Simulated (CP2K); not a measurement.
Runs of CP2K 2026.2 on ScAl. The structure is cubic, space group Pm-3m (No. 221). The conventional cell has a = 3.370 Å, b = 3.370 Å, c = 3.370 Å, α = 90.00°, β = 90.00°, γ = 90.00°. Sc (site symmetry m-3m) is surrounded by 8 Al at 2.92 Å. Al (site symmetry m-3m) has 8 Sc at 2.92 Å as nearest neighbours. The cell comes from a database or a generator and needn't be the stable form of this composition.

| task | level | points a segment of the path (NPOINTS) | bands added on the path | cutoff of the non-local correlation (Ry) | gap on the mesh (eV) | pressure (GPa) |
| --- | --- | --- | --- | --- | --- | --- |
| single point | PBE | - | - | - | none | (b) |
| band structure | LDA | 8 | 2 | - | none | -2.9 |
| single point | BLYP | - | - | - | none | 2.2 |
| single point | vdW-DF-cx | - | - | 300 | none | (a) |
| band structure | PBEsol | 8 | 2 | - | none | -1.3 |
| band structure | r2SCAN | 8 | 2 | - | none | 0.5 |
| single point | rev-vdW-DF2 | - | - | 300 | none | -0.3 |

Alike in all rows: potentials or basis POTENTIAL_UZH Sc GTH-PBE-q11, Al GTH-PBE-q3; TZVP-MOLOPT-PBE-GTH basis; no spin polarisation; cell as given; k mesh 8 × 8 × 8; smearing fermi-dirac 0.05 eV.

**Question.** Estimate the missing entries.

**Answer.** (a) -0.9; (b) 0.4.

Caveats: the basis of atomic orbitals isn't converged, which shifts pressures, moduli and gaps; the potentials were made for another functional, which shifts forces and pressure (some runs).

A gap of «none» marks a metal or a gap under the smearing width.

Wall-clock times with 2 atoms in the input: PBE single point, 28 s; PBEsol band structure, 28 s; LDA band structure, 30 s; rev-vdW-DF2 single point, 31 s; BLYP single point, 31 s; vdW-DF-cx single point, 31 s; r2SCAN band structure, 72 s. They ran on one thread of Intel Xeon 6975P-C (Granite Rapids). The times give a sense of scale, and aren't a controlled comparison. The hosts were shared, so the times are rough.
